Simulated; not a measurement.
# TlCrTe₂ (P-3m1): majority and minority states

```
CELL_PARAMETERS angstrom
4.10983 0.00000 0.00000
-2.05492 3.55922 0.00000
0.00000 0.00000 7.94888
ATOMIC_POSITIONS crystal
Cr 0.00000 0.00000 0.50000
Tl 0.00000 0.00000 0.00000
Te 0.66667 0.33333 0.68330
Te 0.33333 0.66667 0.31670
```

The source of the geometry is a structure from the Materials Project; atoms and cell stay fixed.

Settings: PBE, 8×8×4 k mesh, Fermi–Dirac smearing of 0.1 eV. LAPW is all-electron LAPW. Site moments are integrated in spheres about the atoms. Start moments (μB): Cr1 3.1.

Problem. Give the density of states by spin, smoothed by a Gaussian of 0.15 eV.

Solution. 
| E − E_F (eV) | majority (states/eV/cell) | minority (states/eV/cell) |
| --- | --- | --- |
| -7.00 | 0.17 | 0.15 |
| -6.70 | 0.43 | 0.43 |
| -6.40 | 0.93 | 0.90 |
| -6.10 | 1.45 | 1.45 |
| -5.80 | 0.33 | 0.39 |
| -5.50 | 0.01 | 0.01 |
| -5.20 | 0.11 | 0.01 |
| -4.90 | 0.55 | 0.15 |
| -4.60 | 0.94 | 0.59 |
| -4.30 | 1.11 | 0.99 |
| -4.00 | 1.68 | 1.45 |
| -3.70 | 1.37 | 1.57 |
| -3.40 | 1.14 | 1.13 |
| -3.10 | 1.92 | 0.91 |
| -2.80 | 3.01 | 1.24 |
| -2.50 | 2.05 | 2.17 |
| -2.20 | 2.80 | 2.71 |
| -1.90 | 2.09 | 2.16 |
| -1.60 | 2.98 | 1.93 |
| -1.30 | 3.52 | 1.28 |
| -1.00 | 2.48 | 0.74 |
| -0.70 | 1.19 | 0.51 |
| -0.40 | 0.64 | 0.29 |
| -0.10 | 0.51 | 0.13 |
| 0.20 | 0.93 | 0.13 |
| 0.50 | 1.65 | 0.46 |
| 0.80 | 1.55 | 1.23 |
| 1.10 | 1.71 | 1.83 |
| 1.40 | 1.18 | 3.26 |
| 1.70 | 0.71 | 4.26 |
| 2.00 | 0.66 | 3.28 |
| 2.30 | 0.61 | 2.18 |
| 2.60 | 0.63 | 1.84 |
| 2.90 | 1.10 | 1.13 |
| 3.20 | 1.14 | 1.27 |
| 3.50 | 1.36 | 1.23 |
| 3.80 | 1.74 | 1.41 |
| 4.10 | 1.55 | 1.72 |
| 4.40 | 1.26 | 1.23 |
Site moments (μB): Cr1 3.21, Tl2 -0.01, Te3 -0.14, Te4 -0.14. Cell moment 3.05 μB.

Löwdin populations of d and f shells (filled inner shells left out):

| shell | up | down |
| --- | --- | --- |
| Cr1 3d | 4.13 | 0.79 |

Further occupied bands lie below the window, the nearest with its top at -10.5 eV.

The runs typed with the search for lower states off end where their start leads. Spin–orbit coupling is left out although heavy atoms are present. None of this fixes the real material's magnetic order: only patterns that fit the cell were computed, at zero temperature, with a functional that can overstate moments.

The run behind this (4 atoms in its input) took 65 s of wall time on 2 threads of Arm Neoverse V2, with a peak memory of 0.88 GiB. Command: `dft run input.yaml --threads 2 --pin off --max-ram 6144MiB --backend cpu --events-out ev --progress --plain --runs-dir out`. The host was shared, so the time is rough. The program was a development build.
